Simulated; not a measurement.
NaF with oxygen replacing F: Gradients around a point defect

Defect: oxygen replacing F, cell charge -1, 54 atoms; a supercell of NaF (rock salt type, Fm-3m) built from a Materials Project structure (computed, not necessarily an observed phase), with all atoms left at the host's positions.

```
Na O F
1.0
     0.00000    6.85768    6.85768
     6.85768    0.00000    6.85768
     6.85768    6.85768    0.00000
Na O F
27 1 26
Direct
  0.00000 0.00000 0.00000
  0.00000 0.00000 0.33333
  0.00000 0.00000 0.66667
  0.00000 0.33333 0.00000
  0.00000 0.33333 0.33333
  0.00000 0.33333 0.66667
  0.00000 0.66667 0.00000
  0.00000 0.66667 0.33333
  0.00000 0.66667 0.66667
  0.33333 0.00000 0.00000
  0.33333 0.00000 0.33333
  0.33333 0.00000 0.66667
  0.33333 0.33333 0.00000
  0.33333 0.33333 0.33333
  0.33333 0.33333 0.66667
  0.33333 0.66667 0.00000
  0.33333 0.66667 0.33333
  0.33333 0.66667 0.66667
  0.66667 0.00000 0.00000
  0.66667 0.00000 0.33333
  0.66667 0.00000 0.66667
  0.66667 0.33333 0.00000
  0.66667 0.33333 0.33333
  0.66667 0.33333 0.66667
  0.66667 0.66667 0.00000
  0.66667 0.66667 0.33333
  0.66667 0.66667 0.66667
  0.16667 0.16667 0.16667
  0.16667 0.16667 0.50000
  0.16667 0.16667 0.83333
  0.16667 0.50000 0.16667
  0.16667 0.50000 0.50000
  0.16667 0.50000 0.83333
  0.16667 0.83333 0.16667
  0.16667 0.83333 0.50000
  0.16667 0.83333 0.83333
  0.50000 0.16667 0.16667
  0.50000 0.16667 0.50000
  0.50000 0.16667 0.83333
  0.50000 0.50000 0.16667
  0.50000 0.50000 0.50000
  0.50000 0.50000 0.83333
  0.50000 0.83333 0.16667
  0.50000 0.83333 0.50000
  0.50000 0.83333 0.83333
  0.83333 0.16667 0.16667
  0.83333 0.16667 0.50000
  0.83333 0.16667 0.83333
  0.83333 0.50000 0.16667
  0.83333 0.50000 0.50000
  0.83333 0.50000 0.83333
  0.83333 0.83333 0.16667
  0.83333 0.83333 0.50000
  0.83333 0.83333 0.83333
```

Sites (sets of like atoms) are named by element and the number of their first atom in this list.

The defect sits at fractional position (0.1667, 0.1667, 0.1667).

Method: Kohn–Sham DFT, PBE, plane waves and PAW, scalar-relativistic, 420 eV cutoff, Γ-centred 3×3×3 k-points, Fermi–Dirac smearing 0.01 eV, cell charge -1.

C_Q = eQV_zz/h, which is 24.18 MHz for Q = 1 b and V_zz = 10²¹ V/m²; η = (V_xx − V_yy)/V_zz.

Moments used: Q(17O) = -25.58 mb; Q(23Na) = 104.0 mb. A dash for C_Q marks nuclei without such a moment.

Q: List the sites by distance from the defect with their parameters.

A: The run is not spin-polarised.

```tsv
site	atoms alike	distance (Å)	to the next image (Å)	V_zz (10²¹ V/m²)	η	C_Q (MHz)
O	1	0.00	9.70	0.00	–	0
Na2	6	2.29	8.24	-1.22	0.00	-3.07
F29	12	3.23	6.47	-1.03	0.05	–
Na1	8	3.96	6.86	-0.085	0.00	-0.214
F42	6	4.57	7.23	-0.25	0.00	–
Na6	12	5.11	5.11	0.11	0.24	0.288
F32	8	5.60	5.60	0.25	0.00	–
Na27	1	6.86	6.86	0.00	–	0
```

In the pure host every site is cubic and has no gradient, so all of these come from the defect and its images.

The impurity has 6 Na at 2.29 Å.

The defect repeats with the cell of 54 atoms, so it feels its images. Na6, F32 and Na27 lie about as near to a second image as to the first, so V_zz and η there (zeros too) aren't those beside a lone defect. A uniform background compensates the cell's charge. The neighbours have not yet relaxed around the defect (largest force 0.82 eV/Å), and relaxing can change the values around it severalfold.

The run took 54 s of wall time (55 s of CPU time) and 1.6 GiB at its peak, on 1 thread of AMD EPYC 9R14 (Zen 4) (x86_64; 4 cores open to the job, memory cap 3.0 GiB, no GPU), a shared host with a load of 0.4 a core.
